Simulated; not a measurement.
Settings compared: Cs₂GeF₆

Run with:

```bash
dft run input.yaml --threads 1 --pin off --max-ram 2560MiB --backend cpu --events-out ev --progress --plain --runs-dir out
```

input.yaml:

```yaml
crystal:
  lattice:
    - [0.0, 4.540636, 4.540636]
    - [4.540636, 0.0, 4.540636]
    - [4.540636, 4.540636, 0.0]
  atoms:
    - { symbol: Ge, position: [0.0, 0.0, 0.0] }
    - { symbol: Cs, position: [0.25, 0.25, 0.25] }
    - { symbol: Cs, position: [0.75, 0.75, 0.75] }
    - { symbol: F, position: [0.8, 0.2, 0.2] }
    - { symbol: F, position: [0.2, 0.8, 0.2] }
    - { symbol: F, position: [0.2, 0.8, 0.8] }
    - { symbol: F, position: [0.8, 0.2, 0.8] }
    - { symbol: F, position: [0.2, 0.2, 0.8] }
    - { symbol: F, position: [0.8, 0.8, 0.2] }
  symmetry: { tolerance: 0.0003 }
kpoints:
  mp_grid: { grid: [4, 4, 4], shift: [0, 0, 0] }
magnetization:
  spin_polarized: false
scf:
  occupations: { method: fermi_dirac }
hamiltonian:
  pseudopotentials: { kind: paw }
  xc: pbe
basis:
  ecutwfc: 420
output:
  forces: true
  stress: true
  eigenvalues: true
```

Origin of the cell: a database entry, scaled a little.

The smearing width isn't typed, so it takes its default of 0.1 eV.

Output of this run (shortened):

```
Pseudopotentials: kind: paw
Pseudopotential: Ge, paw, valence charge 14, recommended cutoff 420 eV (normal), Ge.paw
Pseudopotential: Cs, paw, valence charge 9, recommended cutoff 420 eV (normal), Cs.paw
Pseudopotential: F, paw, valence charge 7, recommended cutoff 420 eV (normal), F.paw
Functional definition: PBE
  exchange = pbe_x(kappa = kappa, mu = beta*pi^2/3)
  correlation = pbe_c(beta = beta)
Crystal: 9 atoms, lattice volume = 187.232 Å³
Basis set: ecut = 420 eV, 3695 PW (Γ), exchange–correlation on 90×90×90 points (8 copies of the dense FFT grid, shifted against one another)
Bands: 46, of which v1, the nominal top of the filled ones, is band 37 counted from 1 (36 counted from 0)
Symmetry: 48 space group operations
Space group: Fm-3m (ITA 225), of the structure as read, at distance tolerance 1.7e-3 Å
[… 7 lines left out …]
Initial density: superposition of atomic densities (neutral atoms: chi_scale 0, normalization atom), corrected by the library's trained network
Functional: x = pbe(κ = 0.804, μ = 0.219515), c = pbe(β = 0.066725)
SCF iter   1: F=—  HF=-20494.946178 eV  Δρ=5.41e-4  dr2=2.17e-4
SCF iter   2: F=—  HF=-20494.948272 eV  Δρ=3.69e-4  dr2=1.44e-4
SCF iter   3: F=—  HF=-20494.948361 eV  Δρ=1.81e-4  dr2=2.51e-5
SCF iter   4: F=—  HF=-20494.948554 eV  Δρ=6.18e-5  dr2=5.04e-6
SCF iter   5: F=—  HF=-20494.948553 eV  Δρ=2.93e-5  dr2=1.24e-6
SCF iter   6: F=—  HF=-20494.948553 eV  Δρ=1.33e-5  dr2=2.02e-7
SCF iter   7: F=-20494.948553 eV  HF=-20494.948553 eV  Δρ=2.06e-6  dr2=6.60e-9
SCF 1 converged in 7 iterations: F = -20494.948553 eV  dr2 = 6.60e-9
SCF converged after 7 iterations
Free energy (F): -20494.948553 eV
Harris-Foulkes:  -20494.948553 eV  (|F-HF|=9.28e-10)
Internal energy: -20494.948553 eV  (E = F + TS)
E sigma→0 (E₀):  -20494.948553 eV
Fermi energy:    3.937261 eV
--- Per-component energies (eV) ---
  E_band       = -584.773638
  E_kinetic    = 1639.151125
  E_local      = -9292.749017  (includes V_loc(G=0)·N_el)
  E_nonlocal   = 927.529505
  E_hartree    = 3919.374188
  E_xc         = -903.918131
  E_vxc        = -932.824353  (∫ρ·V_xc dr)
  E_paw        = -13364.928821  (= ΣΔE_a)
  E_vpaw       = -764.638985  (= ΣTr[D̂ρ^β])
  E_aug_tail   = 0.012478  (compensation charges beyond the density's cutoff)
  E_ewald      = -3419.419881
  E_smearing   = -0.000000  (= −TS)
  Σ components = -20494.948553   (vs F -20494.948553, Δ=0.00e0)
--- Forces (eV/Å), atoms counted from 1 ---
  atom   1  Ge     0.000000    -0.000000     0.000000
  atom   2  Cs     0.000000     0.000000     0.000000
  atom   3  Cs    -0.000000     0.000000    -0.000000
  atom   4  F      0.434264    -0.000000     0.000000
  atom   5  F      0.000000     0.434264    -0.000000
  atom   6  F     -0.434264     0.000000    -0.000000
  atom   7  F     -0.000000    -0.434264    -0.000000
  atom   8  F     -0.000000    -0.000000     0.434264
  atom   9  F      0.000000     0.000000    -0.434264
  max |Σ_I F_I| component: 5.55e-17 eV/Å
--- Stress (GPa, compression-positive) ---
        1.945137       0.000000      -0.000000
        0.000000       1.945137      -0.000000
       -0.000000       0.000000       1.945137
  P = ⅓ Tr σ = 1.9451 GPa (19.451 kbar)
```

The same input was run again with these changes:

1. `hamiltonian.xc` pbe → r2scan; `basis.ecutrho_ratio` default → 8
2. `scf.occupations.method` fermi_dirac → methfessel_paxton; `scf.occupations.width` default → 0.1
3. `total_charge` default → 1; `scf.algorithm` default → direct_min
4. `scf.n_extra_bands` default → 16

```csv
run,end,SCF iterations,P (GPa),max force component (eV/Å),moment (μB),ΔE(σ→0) (meV/atom)
base,converged,7,1.95,0.434,–,0
1,converged,8,-1.10,0.189,–,–
2,converged,7,1.95,0.434,–,0.00
3,converged,8,–,0.221,–,–
4,converged,7,1.95,0.434,–,0.00
```

Energies are compared only where functional, datasets, charge and starting cell are the same.

Run 1: the cutoff lies below the datasets' advice.
Run 3: charged cell with a uniform background, whose pressure depends on convention; no moments, though an odd count or open d shells may carry them; the k mesh is coarse if the cell is a metal.
Run 4: the exchange-correlation potential is rough where the density is thin.

The base run took 6.7 s on 1 thread of AMD EPYC 7R43 64-Core Processor (Zen 3), on a shared host, peak memory 0.51 GiB, from the program's own first density.
